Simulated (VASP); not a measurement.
Write the native input for VASP 6.6.1 that does the following.

```
Task                   : band structure
Functional             : r2SCAN
Potentials or basis    : VASP PAW PBE potentials, release 64 (Hg, S)
Cutoff                 : 520 eV
k mesh                 : 8 × 8 × 8
Occupations            : fermi-dirac, width 0.05 eV
Spin                   : no spin polarisation
Further INCAR settings : ALGO = Normal; EDIFF = 1e-07
```

The structure of HgS lies in POSCAR:

```
HgS
1.0
    0.0000000000      2.9258500000      2.9258500000
    2.9258500000      0.0000000000      2.9258500000
    2.9258500000      2.9258500000      0.0000000000
Hg S
1 1
Direct
    0.0000000000      0.0000000000      0.0000000000
    0.7500000000      0.7500000000      0.7500000000
```

Measurements of this composition are mostly on another form, of space group No. 152.

One way to write it, as run:

INCAR

```
SYSTEM = HgS
ALGO = Normal
EDIFF = 1E-7
ENCUT = 520
ISIF = 2
ISMEAR = -1
LASPH = .TRUE.
LCHARG = .FALSE.
LMIXTAU = .TRUE.
LREAL = .FALSE.
LWAVE = .FALSE.
METAGGA = R2SCAN
NELM = 60
PREC = Accurate
SIGMA = 0.05
```

KPOINTS

```
k-points
0
G
  8 8 8
  0 0 0
```

KPOINTS_OPT

```
path GXWKGLUWLK,UX
10
line-mode
reciprocal
 0.0000000000  0.0000000000  0.0000000000  G
 0.5000000000  0.0000000000  0.5000000000  X

 0.5000000000  0.0000000000  0.5000000000  X
 0.5000000000  0.2500000000  0.7500000000  W

 0.5000000000  0.2500000000  0.7500000000  W
 0.3750000000  0.3750000000  0.7500000000  K

 0.3750000000  0.3750000000  0.7500000000  K
 0.0000000000  0.0000000000  0.0000000000  G

 0.0000000000  0.0000000000  0.0000000000  G
 0.5000000000  0.5000000000  0.5000000000  L

 0.5000000000  0.5000000000  0.5000000000  L
 0.6250000000  0.2500000000  0.6250000000  U

 0.6250000000  0.2500000000  0.6250000000  U
 0.5000000000  0.2500000000  0.7500000000  W

 0.5000000000  0.2500000000  0.7500000000  W
 0.5000000000  0.5000000000  0.5000000000  L

 0.5000000000  0.5000000000  0.5000000000  L
 0.3750000000  0.3750000000  0.7500000000  K

 0.6250000000  0.2500000000  0.6250000000  U
 0.5000000000  0.0000000000  0.5000000000  X
```

Potentials or basis: VASP PAW PBE potentials, release 64 (Hg, S).

Launch:

```sh
$ cat potpaw_PBE.64/Hg/POTCAR potpaw_PBE.64/S/POTCAR > POTCAR
$ mpirun -np 1 vasp_std > vasp.out
```

It gave:

The pressure is 2.8 GPa. The band gap along the path is none (metal or under the smearing width).

Caveat: the PAW data sets were made with another functional, which shifts forces and pressure a little; spin-orbit coupling is left out, which moves the levels of the heavy elements.

It took 2.2 min on 1 thread of AMD EPYC 9R45 96-Core Processor (Zen 5), on a shared host, peak memory 0.16 GiB.
